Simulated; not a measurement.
A plane-wave DFT run (scalar-relativistic PAW potentials unless the input names others): input and command.

```yaml
crystal:
  lattice:
    - [3.0813333791, 0.0, 0.0]
    - [0.0, 3.0813333791, 0.0]
    - [0.0, 0.0, 25.7846668269]
  atoms:
    - { symbol: Ti, position: [0.5, 0.5, 0.2947222218] }
    - { symbol: Ru, position: [0.0, 0.0, 0.3488584734] }
    - { symbol: Ti, position: [0.5, 0.5, 0.4125094953] }
    - { symbol: Ru, position: [0.0, 0.0, 0.4696802069] }
    - { symbol: Ti, position: [0.5, 0.5, 0.5322824611] }
    - { symbol: Ru, position: [0.0, 0.0, 0.5879221415] }
    - { symbol: Ti, position: [0.5, 0.5, 0.6528634538] }
    - { symbol: Ru, position: [0.0, 0.0, 0.7011615463] }
basis:
  ecutwfc: 420
kpoints:
  mp_grid: { grid: [11, 11, 1] }
hamiltonian:
  xc: pbe
  hubbard: { sites: [{ species: Ru, l: d, u_eff: -5.0 }] }
scf:
  occupations: { method: gaussian, width: 0.1 }
  max_iter: 60
output:
  forces: true
  eigenvalues: true
efield:
  axis: 3
  dipole_correction: true
  ramp_width: 0.04
```

```bash
dft run input.yaml --threads 1 --pin off --max-ram 3072MiB --backend cpu --events-out ev --progress --plain --runs-dir out
```

Abridged log:
```
Basis set: ecut = 420 eV, 4815 PW (Γ), exchange–correlation on 48×48×360 points (8 copies of the dense FFT grid, shifted against one another)
Bands: 68, of which v1, the nominal top of the filled ones, is band 56 counted from 1 (55 counted from 0)
Symmetry: 8 space group operations
k-points: 21 of 121
SCF iter   1: F=—  HF=-33546.928546 eV  |F-HF|=—  |Δ(HF+E_count)|=         —  Δρ=1.41e-1  dr2=1.31e2  ethr=3.10e-3  p= 0.000 e·Å  D=-3.45e-7 V/Å  ΔV_dip=0.00 eV  dr2_dipole=5.35e0  V_vac-E_F(+/−)=6.91/6.91 eV  ⟨swp⟩=8.4  Hψ=6442  notcnv=0
efield: sawtooth ramp at fractional position 0.9779 (placed from the atoms, in the widest stretch of the axis that holds none; the zero of the levels goes with the place), width 0.0400; the density the first Hamiltonian is built on has a dipole p =  0.000 e·Å; the dipole correction subtracts the counter field D = -3.45e-7 V/Å, which shifts the + side's vacuum level by +0.00 eV against the − side's; the planar-averaged density in the ramp window peaks in size at 2.6e-6 e/Å³
SCF iter   2: F=—  HF=-33567.819880 eV  |F-HF|=—  |Δ(HF+E_count)|=    2.09e1  Δρ=2.30e-1  dr2=2.41e2  ethr=3.10e-3  p=0.087 e·Å  D=6.46e-2 V/Å  ΔV_dip=-1.66 eV  dr2_dipole=5.44e1  V_vac-E_F(+/−)=2.89/4.55 eV  ⟨swp⟩=6.9  Hψ=4225  notcnv=0  defer=75  recentre
SCF iter   3: F=—  HF=-33537.515753 eV  |F-HF|=—  |Δ(HF+E_count)|=    3.03e1  Δρ=7.31e-2  dr2=7.04e1  ethr=3.10e-3  p=-0.055 e·Å  D=-4.07e-2 V/Å  ΔV_dip=1.05 eV  dr2_dipole=2.36e0  V_vac-E_F(+/−)=4.51/3.46 eV  ⟨swp⟩=5.1  Hψ=3885  notcnv=0  defer=88
SCF iter   4: F=—  HF=-33535.862220 eV  |F-HF|=—  |Δ(HF+E_count)|=    1.65e0  Δρ=2.94e-2  dr2=6.09e0  ethr=3.10e-3  p=-0.004 e·Å  D=-2.65e-3 V/Å  ΔV_dip=0.07 eV  dr2_dipole=1.82e0  V_vac-E_F(+/−)=4.70/4.63 eV  ⟨swp⟩=4.3  Hψ=2382  notcnv=0  defer=78
SCF iter   5: F=—  HF=-33538.596755 eV  |F-HF|=—  |Δ(HF+E_count)|=    2.73e0  Δρ=1.12e-1  dr2=1.73e2  ethr=3.10e-3  p=-0.022 e·Å  D=-1.64e-2 V/Å  ΔV_dip=0.42 eV  dr2_dipole=8.33e1  V_vac-E_F(+/−)=3.95/3.53 eV  ⟨swp⟩=5.0  Hψ=4441  notcnv=0  defer=83  recentre
SCF iter   6: F=—  HF=-33535.238081 eV  |F-HF|=—  |Δ(HF+E_count)|=    3.36e0  Δρ=1.83e-2  dr2=2.05e0  ethr=3.10e-3  p=-0.013 e·Å  D=-9.70e-3 V/Å  ΔV_dip=0.25 eV  dr2_dipole=7.31e-2  V_vac-E_F(+/−)=4.27/4.02 eV  ⟨swp⟩=4.3  Hψ=3162  notcnv=0  defer=55
SCF iter   7: F=—  HF=-33535.107827 eV  |F-HF|=—  |Δ(HF+E_count)|=   1.30e-1  Δρ=9.98e-3  dr2=5.22e-1  ethr=1.83e-3  p=-0.015 e·Å  D=-1.13e-2 V/Å  ΔV_dip=0.29 eV  dr2_dipole=1.61e-1  V_vac-E_F(+/−)=4.09/3.80 eV  ⟨swp⟩=2.5  Hψ=2092  notcnv=0  defer=58
SCF iter   8: F=—  HF=-33535.061338 eV  |F-HF|=—  |Δ(HF+E_count)|=   4.65e-2  Δρ=6.52e-3  dr2=2.55e-1  ethr=4.66e-4  p=-0.019 e·Å  D=-1.40e-2 V/Å  ΔV_dip=0.36 eV  dr2_dipole=6.38e-6  V_vac-E_F(+/−)=3.98/3.62 eV  ⟨swp⟩=2.7  Hψ=2105  notcnv=0  defer=58
   ...
SCF iter  23: F=—  HF=-33535.032226 eV  |F-HF|=—  |Δ(HF+E_count)|=   3.23e-7  Δρ=4.66e-5  dr2=5.42e-6  ethr=1.15e-8  p=-0.006 e·Å  D=-4.17e-3 V/Å  ΔV_dip=0.11 eV  dr2_dipole=4.10e-8  V_vac-E_F(+/−)=3.96/3.85 eV  ⟨swp⟩=2.0  Hψ=1809  notcnv=0  defer=75
SCF iter  24: F=—  HF=-33535.032226 eV  |F-HF|=—  |Δ(HF+E_count)|=   7.95e-8  Δρ=3.46e-5  dr2=2.18e-6  ethr=4.84e-9  p=-0.006 e·Å  D=-4.14e-3 V/Å  ΔV_dip=0.11 eV  dr2_dipole=3.18e-7  V_vac-E_F(+/−)=3.96/3.85 eV  ⟨swp⟩=2.0  Hψ=1726  notcnv=0  defer=75
SCF iter  25: F=—  HF=-33535.032227 eV  |F-HF|=—  |Δ(HF+E_count)|=   2.59e-7  Δρ=2.99e-5  dr2=1.70e-6  ethr=1.95e-9  p=-0.006 e·Å  D=-4.12e-3 V/Å  ΔV_dip=0.11 eV  dr2_dipole=2.02e-9  V_vac-E_F(+/−)=3.96/3.85 eV  ⟨swp⟩=2.0  Hψ=1744  notcnv=0  defer=75
SCF iter  26: F=—  HF=-33535.032227 eV  |F-HF|=—  |Δ(HF+E_count)|=   6.08e-7  Δρ=2.05e-5  dr2=8.73e-7  ethr=1.52e-9  p=-0.006 e·Å  D=-4.11e-3 V/Å  ΔV_dip=0.11 eV  dr2_dipole=8.22e-9  V_vac-E_F(+/−)=3.96/3.85 eV  ⟨swp⟩=2.0  Hψ=1666  notcnv=0  defer=75
SCF iter  27: F=—  HF=-33535.032228 eV  |F-HF|=—  |Δ(HF+E_count)|=   3.43e-7  Δρ=1.29e-5  dr2=3.79e-7  ethr=7.79e-10  p=-0.006 e·Å  D=-4.09e-3 V/Å  ΔV_dip=0.11 eV  dr2_dipole=8.71e-9  V_vac-E_F(+/−)=3.96/3.85 eV  ⟨swp⟩=1.9  Hψ=1642  notcnv=0  defer=75
SCF iter  28: F=—  HF=-33535.032228 eV  |F-HF|=—  |Δ(HF+E_count)|=   3.73e-7  Δρ=1.10e-5  dr2=6.73e-7  ethr=3.38e-10  p=-0.006 e·Å  D=-4.07e-3 V/Å  ΔV_dip=0.11 eV  dr2_dipole=1.45e-7  V_vac-E_F(+/−)=3.96/3.85 eV  ⟨swp⟩=2.1  Hψ=1863  notcnv=0  defer=75
SCF iter  29: F=—  HF=-33535.032228 eV  |F-HF|=—  |Δ(HF+E_count)|=   6.53e-8  Δρ=8.34e-6  dr2=3.17e-7  ethr=3.38e-10  p=-0.006 e·Å  D=-4.07e-3 V/Å  ΔV_dip=0.10 eV  dr2_dipole=1.21e-8  V_vac-E_F(+/−)=3.96/3.85 eV  ⟨swp⟩=2.0  Hψ=1814  notcnv=0  defer=75
SCF iter  30: F=-33535.032228 eV  HF=-33535.032228 eV  |F-HF|=2.00e-8  |Δ(HF+E_count)|=   2.46e-8  Δρ=3.60e-6  dr2=4.56e-8  ethr=8.93e-11  p=-0.005 e·Å  D=-4.06e-3 V/Å  ΔV_dip=0.10 eV  dr2_dipole=8.84e-10  V_vac-E_F(+/−)=3.96/3.85 eV  ⟨swp⟩=15.4  Hψ=7762  notcnv=0
SCF 1 converged in 30 iterations: F = -33535.032228 eV  dr2 = 4.56e-8
SCF converged after 30 iterations
Free energy (F): -33535.032228 eV
Harris-Foulkes:  -33535.032228 eV  (|F-HF|=2.00e-8)
Internal energy: -33535.005420 eV  (E = F + TS)
E sigma→0 (E₀):  -33535.018824 eV
Entropy (-TS):   -0.026808 eV (-3.351 meV/atom)
Fermi energy:    7.236903 eV
Dipole field:    D = -0.004099 V/Å  (p = -0.005546 e·Å, saw-weighted, corrected)
Work function:   Φ+ = 3.9596 eV   Φ− = 3.8538 eV
Levels:          The Fermi level and band energies are counted from a zero that moves with the ramp; work functions are not
--- Forces (eV/Å), atoms counted from 1 ---
  atom   1  Ti     0.00000000     0.00000000    -0.08676543
  atom   2  Ru     0.00000000     0.00000000    -0.01494826
  atom   3  Ti     0.00000000     0.00000000     0.20455164
  atom   4  Ru     0.00000000     0.00000000    -0.11794884
  atom   5  Ti     0.00000000     0.00000000     0.09205366
  atom   6  Ru     0.00000000     0.00000000    -0.04451855
  atom   7  Ti     0.00000000     0.00000000    -0.08487536
  atom   8  Ru     0.00000000     0.00000000     0.05253371
Occupation matrices written to <dir>
```

Find the fault.

The fault is an enormous or negative U (hamiltonian.hubbard: not typed → {"sites": [{"species": "Ru", "l": "d", "u_eff": -5.0}]}, the first being the value of the sound run). Setting it back cures it. The run converged all the same, with an energy at zero smearing 2.4 eV/atom below the reference's (the Hamiltonian itself differs), largest force 0.205 eV/Å, no gap on the mesh, so convergence alone doesn't show that an input is right. A reference run on usual settings, whose relaxation ended at this geometry, converged, and the end of its own relaxation has largest force 0.005 eV/Å, no gap on the mesh.

Time and hardware: 3 timed runs behind this (inputs of 2 to 8 atoms) needed 22 s to 7.2 min of wall time each, on one thread of Intel Xeon Platinum 8259CL (Skylake/Cascade Lake), where recorded. Among them: PBE cell relaxation (2 atoms), 22 s; PBE relaxation (8 atoms), 7.2 min. This isn't a like-for-like benchmark. Some hosts were shared, and the program was a development build.
